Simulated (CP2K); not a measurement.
# MgTe under changes of volume

One of the cells (26.262 Å³/atom); the others are scaled copies at fixed shape and fractional positions:

```xyz
2
Lattice="4.2036 0.0000 0.0000 2.1018 3.6404 0.0000 2.1018 1.2135 3.4322" Properties=species:S:1:pos:R:3 pbc="T T T"
Te    4.2036    2.4270    1.7161
Mg    0.0000    0.0000    0.0000
```

The cell comes from a database or a generator and needn't be the stable form of this composition.

```yaml
Program: CP2K 2026.2
Functional: PBEsol
Potentials_or_basis: POTENTIAL_UZH Te GTH-PBE-q6, Mg GTH-PBE-q10; TZVP-MOLOPT-PBE-GTH basis
Density_cutoff: 19048 eV
k_mesh: 8 × 8 × 8
Occupations: fermi-dirac, width 0.1 eV
Spin: no spin polarisation
```

```csv
volume (Å³/atom),energy over the lowest point (meV/atom),pressure (GPa)
24.686,27.02,4.5
25.211,14.54,3.2
25.736,?,?
26.262,1.42,0.9
26.787,0.00,0.0
27.312,1.58,-0.9
27.837,6.56,-1.7
```

Question: What does the run at 25.736 Å³/atom give?

Answer: Energy over the lowest point 6.11 meV/atom; pressure 2.0 GPa.

Worked out: A Birch-Murnaghan fit of order 3 (a polynomial in V^(-2/3)) to the other rows has its minimum at 26.75 Å³/atom with B0 = V·E''(V) = 50 GPa (rough, since the energies scatter). It gives 6.16 meV/atom at 25.736 Å³/atom, against the run's 6.11, and -dE/dV = 2.0 GPa, against 2.0.

Energies are extrapolated to zero smearing.

Caveats: the potentials were made for another functional, which shifts forces and pressure; the basis of atomic orbitals isn't converged, which shifts pressures, moduli and gaps.

Cost: 7 timed runs behind this (PBEsol single point; inputs of 2 atoms) took 27 to 38 s of wall time each (median 33 s), on one thread of Intel Xeon Platinum 8375C (Ice Lake). Launch command: `OMP_NUM_THREADS=1 cp2k.psmp -i mgte_eos.inp -o mgte_eos.out`. The hosts were shared with other jobs.
